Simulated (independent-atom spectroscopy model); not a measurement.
# Electron backscattering and penetration of Ba₃P₂O₈

Material: Ba₃P₂O₈, density 5.258 g/cm³ (from a cell in the Crystallography Open Database). Simulated by single-scattering Monte Carlo in a thick homogeneous target (6000 tracks per energy, so values carry statistical noise): Dirac partial-wave elastic cross sections of free atoms and continuous slowing down by the Joy-Luo formula, without straggling or secondary electrons. Tracks are followed down to 3 % of the beam energy or 100 eV, whichever is larger.

Beam tilt 0° from the normal.

```
beam (keV)  backscatter coefficient  mean exit energy / beam energy  depth holding 99 % of tracks (nm)  median deposition depth (nm)  radius holding 90 % of exits (nm)
         3                     0.31                            0.70                                 92                            29                                 43
        20                     0.33                            0.71                               1800                           550                                970
        25                     0.33                            0.71                               2500                           790                               1400
```

Run: 1.6 s of CPU time on 1 thread of Intel(R) Xeon(R) Processor @ 2.60GHz (shared host), peak memory 0.87 GiB.
